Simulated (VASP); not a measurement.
The system is BaSn5.

```
Ba Sn
1.0
     5.38735    0.00000    0.00000
    -2.69367    4.66558    0.00000
     0.00000    0.00000    7.31306
Ba Sn
1 5
Direct
  0.00000 0.00000 0.50000
  0.66667 0.33333 0.79599
  0.00000 0.00000 0.00000
  0.66667 0.33333 0.20401
  0.33333 0.66667 0.20401
  0.33333 0.66667 0.79599
```

The cell is a database's computed one.

| Quantity | Value |
| --- | --- |
| Program | VASP 6.6.1 |
| Task | relaxation of cell and atoms |
| Functional | PBE |
| Dispersion | D3(BJ) |
| Potentials or basis | VASP PAW PBE potentials, release 64 (Ba_sv, Sn_d) |
| Cutoff | 600 eV |
| k mesh | 9 × 9 × 5 |
| Occupations | methfessel-paxton, width 0.1 eV |
| Spin | no spin polarisation |

At the start: pressure -1.1 GPa; volume 30.64 Å³/atom.

Problem. How do energy, volume and symmetry change on relaxing?

Solution. Over 8 steps the energy falls by 7.9 meV/atom and the volume is 29.46 Å³/atom (-3.9 %); space group P6/mmm (No. 191, to 0.05 Å).

The path:
```
step  energy change (eV)  largest force (eV/Å)  pressure (GPa)  volume (Å³)
   1              0.0000                0.0403           -1.14       183.81
   2             -0.0251                0.2085            0.20       178.08
   3             -0.0251                0.2023            0.14       178.31
   4             -0.0336                0.1661            0.10       177.91
   5             -0.0466                0.0611            0.06       176.69
   6             -0.0468                0.0425            0.07       176.47
   7             -0.0470                0.0376           -0.12       176.97
   8             -0.0475                0.0008           -0.04       176.73
```

Final structure:
```cif
data_structure
_symmetry_space_group_name_H-M 'P 1'
_symmetry_Int_Tables_number 1
_cell_length_a 5.3768
_cell_length_b 5.3768
_cell_length_c 7.0589
_cell_angle_alpha 90.000
_cell_angle_beta 90.000
_cell_angle_gamma 120.000
_cell_volume 176.73
loop_
_atom_site_label
_atom_site_type_symbol
_atom_site_fract_x
_atom_site_fract_y
_atom_site_fract_z
_atom_site_occupancy
Ba1 Ba 0.00000 0.00000 0.50000 1
Sn1 Sn 0.66667 0.33333 0.78902 1
Sn2 Sn 0.00000 0.00000 0.00000 1
Sn3 Sn 0.66667 0.33333 0.21098 1
Sn4 Sn 0.33333 0.66667 0.21098 1
Sn5 Sn 0.33333 0.66667 0.78902 1
```

Caveat: pairwise dispersion overbinds metals, which lowers pressure and volume.

Run time: the PBE+D3(BJ) cell relaxation behind this (6 atoms in its input) needed 14 min of wall time on 2 MPI ranks of Intel Xeon Platinum 8559C (Emerald Rapids). Launch command: `mpirun -np 2 vasp_std > vasp.out`. The host was shared with other jobs.
